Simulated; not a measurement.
All-electron card of YSb

```xyz
2
Lattice="0.0000 3.0950 3.0950 3.0950 0.0000 3.0950 3.0950 3.0950 0.0000" Properties=species:S:1:pos:R:3 pbc="T T T"
Y     3.0950    3.0950    3.0950
Sb    0.0000    0.0000    0.0000
```

Atoms are numbered in the order listed.

The cell is COD entry 1537612, as deposited and not checked against the literature; nothing was relaxed. It differs from other determinations.

Spin–orbit coupling is left out, though it moves levels of the heavy atoms by tenths of an eV or more.

Methods: DFT, PBE, all-electron LAPW, scalar-relativistic; DFT, PBE, PAW with the program's default frozen-core files, scalar-relativistic.

For LAPW: a Γ-centred 11×11×11 k mesh, Fermi–Dirac smearing of 0.03 eV, basis error target 1 meV/atom, no spin polarisation. PAW takes a cutoff of 420 eV at this cell. The runs share mesh, smearing and spin set-up. Values come from LAPW unless marked.

* Bader charges (from the PAW run): Y1 +1.63, Sb2 -1.63 e
* Löwdin charges (with 0.04 e of the cell spilling out of the atomic basis, so their sizes and signs hang on that basis): Y1 0.49, Sb2 -0.45 e
* Volume per atom: 200.1 bohr³

(1) Give the computed value. Pressure at this cell.

(2) Predict this quantity. Density of states at the Fermi level (0.2 eV bin).

(3) Give the computed value. Band gap.

## Answers

(1) 0.41 GPa.

(2) 0.26 states/eV per cell.

(3) none: bands cross the Fermi level, a metal.

Of two timed runs behind this (inputs of 2 atoms), the shorter took 13 s of wall time and the longer 24 s, on one thread of Arm Neoverse V2. Launch command: `dft run input.yaml --threads 1 --pin off --max-ram 2048MiB --backend cpu --events-out ev --progress --plain --runs-dir out`. The hosts were shared, so the times are rough. The program was a development build.
